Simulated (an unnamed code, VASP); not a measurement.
Given: the input of a run of the unnamed code on Al2O3.

Contents of input.yaml:

```yaml
crystal:
  lattice:
    - [2.3988000139, 1.3849478338, 4.4627087]
    - [-2.3988000139, 1.3849478338, 4.4627087]
    - [0.0, -2.7698956675, 4.4627087]
  atoms:
    - { symbol: Al, position: [0.69319815, 0.69319815, 0.69319815] }
    - { symbol: Al, position: [0.30680185, 0.30680185, 0.30680185] }
    - { symbol: Al, position: [0.5, 0.5, 0.5] }
    - { symbol: Al, position: [0.0, 0.0, 0.0] }
    - { symbol: O, position: [0.10797252, 0.39603771, 0.72036147] }
    - { symbol: O, position: [0.27963853, 0.89202748, 0.60396229] }
    - { symbol: O, position: [0.60396229, 0.27963853, 0.89202748] }
    - { symbol: O, position: [0.39603771, 0.72036147, 0.10797252] }
    - { symbol: O, position: [0.72036147, 0.10797252, 0.39603771] }
    - { symbol: O, position: [0.89202748, 0.60396229, 0.27963853] }
hamiltonian:
  xc: revpbe
  pseudopotentials: { kind: paw }
  dispersion: d4
kpoints:
  mp_grid: { grid: [5, 5, 5] }
scf:
  occupations: { method: fermi_dirac, width: 0.05 }
output:
  forces: true
  stress: true
  eigenvalues: true
relax:
  f_tol: 0.01
  max_steps: 40
  cell: { stress_tol: 0.05 }
```

Potentials or basis: unnamed-code PAW.

Launch:

```bash
$ dft run input.yaml --threads 4 --pin off --max-ram 11264MiB --backend cpu --events-out ev --progress --plain --runs-dir out
```

Problem. Set up the same calculation for VASP 6.6.1. Potentials there: VASP PAW PBE potentials, release 64 (Al, O).

Solution. As run (the cutoff follows the program's own potentials):

Contents of INCAR:

```
  PREC = Accurate
  ENCUT = 600
  EDIFF = 1E-7
  ISMEAR = -1
  SIGMA = 0.05
  LREAL = F
  LASPH = T
  NELM = 100
  ALGO = Normal
  ISIF = 3
  LWAVE = F
  LCHARG = F
  GGA = RE
  IVDW = 13
  IBRION = 2
  NSW = 40
  EDIFFG = -0.01
```

File KPOINTS:

```
Automatic mesh
0
Gamma
  5 5 5
```

The input POSCAR:

```
Al2O3
1.0
    2.3988000139      1.3849478338      4.4627087000
   -2.3988000139      1.3849478338      4.4627087000
    0.0000000000     -2.7698956675      4.4627087000
Al O
4 6
Direct
    0.6931981500      0.6931981500      0.6931981500
    0.3068018500      0.3068018500      0.3068018500
    0.5000000000      0.5000000000      0.5000000000
    0.0000000000      0.0000000000      0.0000000000
    0.1079725200      0.3960377100      0.7203614700
    0.2796385300      0.8920274800      0.6039622900
    0.6039622900      0.2796385300      0.8920274800
    0.3960377100      0.7203614700      0.1079725200
    0.7203614700      0.1079725200      0.3960377100
    0.8920274800      0.6039622900      0.2796385300
```

Potentials or basis: VASP PAW PBE potentials, release 64 (Al, O).

The run is started by

```sh
$ cat potpaw_PBE.64/Al/POTCAR potpaw_PBE.64/O/POTCAR > POTCAR
$ mpirun -np 1 vasp_std > vasp.out
```

Both were run:

|  | VASP | unnamed code | unnamed code less VASP |
| --- | --- | --- | --- |
| gap on the k mesh at the Fermi level, each at its own relaxed structure (eV) | 6.10 | 6.06 | -0.034 |
| relaxed volume (Å³/atom) | 8.89 | 8.93 | +0.037 |
| relaxed cell length with the largest relative difference (Å) | 5.241 | 5.250 | +0.0095 |
| energy change over the relaxation (meV/atom) | -2 | -2 | -0.2 |

Caveats: the PAW data sets were made with another functional, which shifts forces and pressure a little (VASP); odd divisions of the mesh miss points on the zone boundary, where band edges often lie, so the gap on the mesh can be too wide (unnamed code); the plane-wave basis is chosen anew once the cell has moved, so the energies of steps on either side of that aren't comparable (unnamed code); the pressure holds a Pulay correction of +0.8 GPa for the finite cutoff (unnamed code); the PAW data sets come from PBE, with cores solved anew for the run's functional, which leaves a small shift of forces and pressure (unnamed code).

Time and hardware:

- unnamed code: 11 s of wall time on 4 threads of an Arm Neoverse V2, started by `dft run input.yaml --threads 4 --pin off --max-ram 11264MiB --backend cpu --events-out ev --progress --plain --runs-dir out`.

Each run was timed once on a host shared with other jobs, which can slow it. The unnamed code's time covers its whole relaxation, of 7 steps. The unnamed code was a development build. These times show the scale of the cost.
